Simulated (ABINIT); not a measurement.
Runs of ABINIT 10.8.3 (patched build) on SbAs. It takes space group R3m (No. 160, trigonal). Conventional cell: a = 4.065 Å, b = 4.065 Å, c = 11.150 Å, α = 90.00°, β = 90.00°, γ = 120.00°. Sb (site symmetry 3m) has 3 As at 2.73 Å as nearest neighbours. Around As (site symmetry 3m) lie 3 Sb at 2.73 Å. The cell is a database's computed one.

| task | level | potentials or basis | k mesh | cutoff (eV) | fine-grid cutoff | mesh quality | gap on the mesh (eV) | largest force (eV/Å) |
| --- | --- | --- | --- | --- | --- | --- | --- | --- |
| single point | r2SCAN | JTH PAW PBE v2.0 | 3 × 3 × 3 | 490 | 979.61 eV | coarse | 1.37 | (a) |
| band structure | LDA-PZ | JTH PAW LDA v2.0 | 8 × 8 × 8 | 408 | 816.342 eV | not flagged | none | 0.01 |
| single point | PBEsol | JTH PAW PBE v2.0 | 10 × 10 × 10 | 408 | 816.342 eV | not flagged | none | 0.13 |
| single point | PBEsol | JTH PAW PBE v2.0 | 3 × 3 × 3 | 408 | 816.342 eV | coarse | 1.39 | 0.11 |
| band structure | WC | JTH PAW PBE v2.0 | 8 × 8 × 8 | 408 | 816.342 eV | not flagged | none | 0.12 |
| single point | PBEsol | JTH PAW PBE v2.0 | 6 × 6 × 6 | 408 | 816.342 eV | not flagged | none | (b) |
| band structure | AM05 | JTH PAW PBE v2.0 | 8 × 8 × 8 | 408 | 816.342 eV | not flagged | none | 0.07 |

Alike in all rows: no spin polarisation; cell as given; smearing fermi-dirac 0.05 eV.

Estimate the missing entries.

(a) 0.25; (b) 0.06.

Caveats: some runs use coarse meshes; the PAW data sets were made with another functional, which shifts forces and pressure a little (some runs); spin-orbit coupling is left out, which moves the levels of the heavy elements (some runs); an odd mesh through Γ misses points on the zone boundary, where band edges often lie (some runs).

A k mesh can miss the band edges, and the runs leave out spin-orbit coupling on As, Sb.

A gap of «none» marks a metal or a gap under the smearing width.

Runs at the PBE level aren't shown here.

Wall time of the runs with 2 atoms in the input: r2SCAN single point, 28 s; PBEsol single point (3 runs), 12 to 88 s each; LDA-PZ band structure, 53 s; WC band structure, 60 s; AM05 band structure, 63 s. They ran on one thread of Arm Neoverse V1. Launch command: `abinit run.abi > log 2>&1`. Each time covers all that its run computed. The hosts were shared with other jobs, which can slow a run.
